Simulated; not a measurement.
# How far is PAW off for MnPd?

```xyz
2
Lattice="2.8770 0.0000 0.0000 0.0000 2.8770 0.0000 0.0000 0.0000 3.5850" Properties=species:S:1:pos:R:3 pbc="T T T"
Mn    0.0000    0.0000    0.0000
Pd    1.4385    1.4385    1.7925
```

Atoms are numbered in the order listed.

The cell comes from COD entry 1522067, which wasn't checked; take it as a given geometry.

Other magnetic orders may lie lower; this is the state that the run reached.

All numbers are computed: DFT, LDA, PAW with the program's default frozen-core files, scalar-relativistic; DFT, LDA, all-electron LAPW, scalar-relativistic.

For PAW: a Γ-centred 11×11×9 k mesh, Fermi–Dirac smearing of 0.03 eV, cutoff 420 eV, spin-polarised from start moments Mn1 4 μB; the PAW files were made with PBE, and the program remakes their frozen cores for this functional. LAPW targets a basis error of 1 meV/atom. The runs share mesh, smearing and spin set-up. Plane-wave (PAW) pressures include the program's estimate of the Pulay term.

Stress and pressure are positive in compression.

Levels count from the Fermi level.

| quantity | PAW | LAPW |
| --- | --- | --- |
| pressure (GPa) | -10.73 | -10.77 |
| stress xx (GPa) | -9.68 | -9.73 |
| stress zz (GPa) | -12.84 | -12.86 |
| moment of the cell (μB) | 4.274 | 4.272 |
| highest filled spin-up level at A (eV) | -0.838 | -0.838 |
| lowest empty spin-up level at A (eV) | 6.973 | 6.975 |
| highest filled spin-up level at Γ (eV) | -0.484 | -0.480 |
| lowest empty spin-up level at Γ (eV) | 3.709 | 3.712 |
| highest filled spin-up level at Z (eV) | -1.398 | -1.395 |
| lowest empty spin-up level at Z (eV) | 15.032 | 15.033 |

Time and hardware: of two timed runs behind this (inputs of 2 atoms), the shorter took 13 s of wall time and the longer 67 s, on one thread (processor not recorded). The program was a development build.
